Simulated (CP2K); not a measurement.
ScS:

```
CELL_PARAMETERS angstrom
3.65291 0.00000 0.00000
1.82646 3.16352 0.00000
1.82646 1.05451 2.98259
ATOMIC_POSITIONS crystal
Sc 0.50000 0.50000 0.50000
S 0.00000 0.00000 0.00000
```

Base run:

```yaml
Program: CP2K 2026.2
Functional: HLE16
Potentials_or_basis: POTENTIAL_UZH Sc GTH-PBE-q11, S GTH-PBE-q6; TZVP-MOLOPT-PBE-GTH basis
Density_cutoff: 9184 eV
k_mesh: 9 × 9 × 9
Occupations: fermi-dirac, width 0.05 eV
Spin: no spin polarisation
```

Its results: band gap on the k mesh none (metal or under the smearing width); pressure -13.2 GPa.

Task: The run is repeated on the same cell with these changes: functional from HLE16 to BEEF-vdW. What comes out?

Result: Band gap on the k mesh none (metal or under the smearing width); pressure 3.6 GPa.

Caveats: the potentials were made for another functional, which shifts forces and pressure; the basis of atomic orbitals isn't converged, which shifts pressures, moduli and gaps; the potentials were made for a functional far from this one (some runs).

Wall time of the runs with 2 atoms in the input: HLE16 single point, 61 s; BEEF-vdW single point, 62 s. They ran on one thread of Arm Neoverse V2. The times give a sense of scale, and aren't a controlled comparison. The hosts were shared with other jobs, which can slow a run.
